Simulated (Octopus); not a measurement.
BaSi2 under changes of volume

One of the cells (25.764 Å³/atom); the others are scaled copies at fixed shape and fractional positions:

```xyz
3
Lattice="4.0620 0.0000 0.0000 -2.0310 3.5178 0.0000 0.0000 0.0000 5.4091" Properties=species:S:1:pos:R:3 pbc="T T T"
Ba    0.0000    0.0000    0.0000
Si    0.0000    2.3452    2.3571
Si    2.0310    1.1726    3.0520
```

The cell is a database's computed one.

- Program: Octopus 16.4
- Functional: PBEsol
- Potentials or basis: pseudodojo_pbesol (PseudoDojo 0.4, PBEsol)
- Grid spacing: 0.150 Å
- k mesh: 8 × 8 × 5
- Occupations: fermi-dirac, width 0.05 eV
- Spin: no spin polarisation

```csv
volume (Å³/atom),energy over the lowest point (meV/atom),largest force (eV/Å)
24.219,5.58,0.011
24.734,0.00,0.008
25.249,2.17,0.026
25.764,?,?
26.280,16.57,0.057
26.795,24.77,0.064
27.310,38.33,0.064
```

Problem. What does the run at 25.764 Å³/atom give?

Solution. Energy over the lowest point 7.71 meV/atom; largest force 0.043 eV/Å.

The energies don't lie on one smooth curve, so no fit is given. 

Energies are extrapolated to zero smearing.

Run times: 7 timed runs behind this (PBEsol equation of state; inputs of 3 atoms) took 4.4 to 4.9 min of wall time each (median 4.5 min), on one thread of Arm Neoverse V2. Launch command: `OMP_NUM_THREADS=1 octopus > out.log`. The hosts were shared with other jobs, which can slow a run.
